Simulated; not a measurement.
Runs of the program on BaSi2. It takes space group P-3m1 (No. 164, trigonal). Conventional cell: a = 4.062 Å, b = 4.062 Å, c = 5.409 Å, α = 90.00°, β = 90.00°, γ = 120.00°. Around Ba (site symmetry -3m) lie 6 Si at 3.33 Å. Si (site symmetry 3m) is surrounded by 3 Si at 2.45 Å. The cell is a database's computed one.

```csv
share of exact exchange,gap on the mesh (eV),pressure (GPa),largest force (eV/Å)
0.2,none,-1.0,0.02
0.25,none,-1.2,(a)
0.1,none,-0.7,-
0.3,none,-1.3,0.04
0.15,none,-0.9,0.02
0.4,none,-1.6,0.04
0.5,none,(b),0.05
0.05,none,-0.6,0.02
```

Alike in all rows: task single point; level HSE06 form with a typed share of exact exchange; potentials or basis built-in PAW; no spin polarisation; cell as given; k mesh 4 × 4 × 3; cutoff (eV) 420; smearing fermi-dirac 0.05 eV; the mesh is coarse, so values aren't converged.

Q: Fill in the values left out.

A: (a) 0.03; (b) -1.8.

Caveats: all runs use coarse meshes; the PAW data sets come from PBE, with cores solved anew for the run's functional, which leaves a small shift of forces and pressure; the thresholds are loose for stress.

A k mesh can miss the band edges, and the runs leave out spin-orbit coupling on Ba.

A gap of «none» marks a metal or a gap under the smearing width.

Time and hardware: 8 timed runs behind this (inputs of 3 atoms) took 11 to 16 s of wall time each (median 13 s), on 2 threads of Arm Neoverse V1 or Arm Neoverse V2. Launch command: `dft run input.yaml --threads 2 --pin off --max-ram 5632MiB --backend cpu --events-out ev --progress --plain --runs-dir out`. The hosts were shared, so the times are rough. The program was a development build.
